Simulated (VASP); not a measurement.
CaHI under changes of volume

One of the cells (25.191 Å³/atom); the others are scaled copies at fixed shape and fractional positions:

```
CELL_PARAMETERS angstrom
4.09796 0.00000 0.00000
0.00000 4.09796 0.00000
0.00000 0.00000 9.00021
ATOMIC_POSITIONS crystal
I 0.50000 0.00000 0.32500
I 0.00000 0.50000 0.67500
Ca 0.50000 0.00000 0.84000
Ca 0.00000 0.50000 0.16000
H 0.50000 0.50000 0.00000
H 0.00000 0.00000 0.00000
```

| Property | Result |
| --- | --- |
| Program | VASP 6.6.1 |
| Functional | PBEsol |
| Potentials or basis | VASP PAW PBE potentials, release 64 (I, Ca_sv, H) |
| Cutoff | 520 eV |
| k mesh | 7 × 7 × 3 |
| Occupations | fermi-dirac, width 0.05 eV |
| Spin | no spin polarisation |

```tsv
volume (Å³/atom)	energy over the lowest point (meV/atom)	pressure (GPa)	gap on the mesh (eV)	largest force (eV/Å)
23.215	0.00	-0.9	3.21	0.905
23.709	3.76	-1.6	3.22	0.887
24.203	9.45	-2.2	3.24	0.870
25.191	25.85	-3.2	3.25	0.840
25.684	?	?	?	?
26.178	47.78	-4.0	3.25	0.815
```

Q: What does the run at 25.684 Å³/atom give?

A: Energy over the lowest point 36.20 meV/atom; pressure -3.6 GPa; gap on the mesh 3.25 eV; largest force 0.827 eV/Å.

Worked out: A Birch-Murnaghan fit of order 3 (a polynomial in V^(-2/3)) to the other rows has its minimum at 22.63 Å³/atom, just outside them, with B0 = V·E''(V) = 37 GPa and B' = 4.1 at fixed shape and positions, which overstates the stiffness. It gives 36.19 meV/atom at 25.684 Å³/atom, against the run's 36.20, and -dE/dV = -3.6 GPa, against -3.6. A parabola through the other rows of the gap, of slope -0.00474 eV per unit of ln V there, gives 3.25 eV, against the run's 3.25.

Energies are extrapolated to zero smearing.

Caveats: the PAW data sets were made with another functional, which shifts forces and pressure a little; spin-orbit coupling is left out, which moves the levels of the heavy elements; an odd mesh through Γ misses points on the zone boundary, where band edges often lie.

Timing: 6 timed runs behind this (PBEsol equation of state; inputs of 6 atoms) took 31 to 32 s of wall time each (median 32 s), on 2 MPI ranks of Intel Xeon Platinum 8488C (Sapphire Rapids). Launch command: `mpirun -np 2 vasp_std > vasp.out`. The hosts were shared, so the times are rough.
